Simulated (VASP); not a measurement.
The system is FeNi (Tetrataenite).

```xyz
2
Lattice="2.5330 0.0000 0.0000 0.0000 2.5330 0.0000 0.0000 0.0000 3.5820" Properties=species:S:1:pos:R:3 pbc="T T T"
Ni    1.2665    1.2665    1.7910
Fe    0.0000    0.0000    0.0000
```

| Quantity | Value |
| --- | --- |
| Program | VASP 6.6.1 |
| Task | single point |
| Functional | PBE |
| Potentials or basis | VASP PAW PBE potentials, release 64 (Ni, Fe) |
| Cutoff | 900 eV |
| k mesh | 19 × 19 × 13 |
| Occupations | gaussian, width 0.05 eV |
| Spin | collinear spin, ferromagnetic start |
| Starting moments | [1.0, 3.0] μB |

On this cell: pressure -2.8 GPa; largest force under 0.003 eV/Å; net moment 3.28 μB per cell; site moments Ni +0.63; Fe +2.67 μB; band gap on the k mesh none (metal or under the smearing width).

The same run follows on a disturbed copy (grid = ENCUT=900 k=19x19x13 ISMEAR=0 SIGMA=0.05 PREC=Accurate EDIFF=1e-08 LREAL=False ADDGRID=False LASPH=True; atoms moved at random, drawn with an rms of 0.1 Å):

```
Ni Fe
1.0
     2.53300    0.00000    0.00000
     0.00000    2.53300    0.00000
     0.00000    0.00000    3.58200
Ni Fe
1 1
Direct
  0.53397 0.51174 0.53206
  0.96610 0.99671 0.02062
```

**Question.** What does the disturbed cell give?

**Answer.** The energy (extrapolated to zero smearing) moves by +35.0 meV/atom; pressure -1.3 GPa; largest force 0.802 eV/Å; net moment 3.28 μB per cell; site moments Ni +0.63; Fe +2.66 μB; band gap on the k mesh none (metal or under the smearing width).

Forces in eV/Å, atoms in the order of the input:
```
Ni  -0.698 -0.160 -0.360
Fe   0.698  0.160  0.360
```

Stress tensor (GPa, compression positive):
```
-2.50  0.21  1.00
 0.21 -1.88  0.23
 1.00  0.23  0.49
```

Of two timed runs behind this (PBE single point; inputs of 2 atoms), the shorter took 6.6 min of wall time and the longer 38 min, on one MPI rank of Intel Xeon 6975P-C (Granite Rapids). Launch command: `mpirun -np 1 vasp_std > vasp.out`. The hosts were shared with other jobs, which can slow a run.
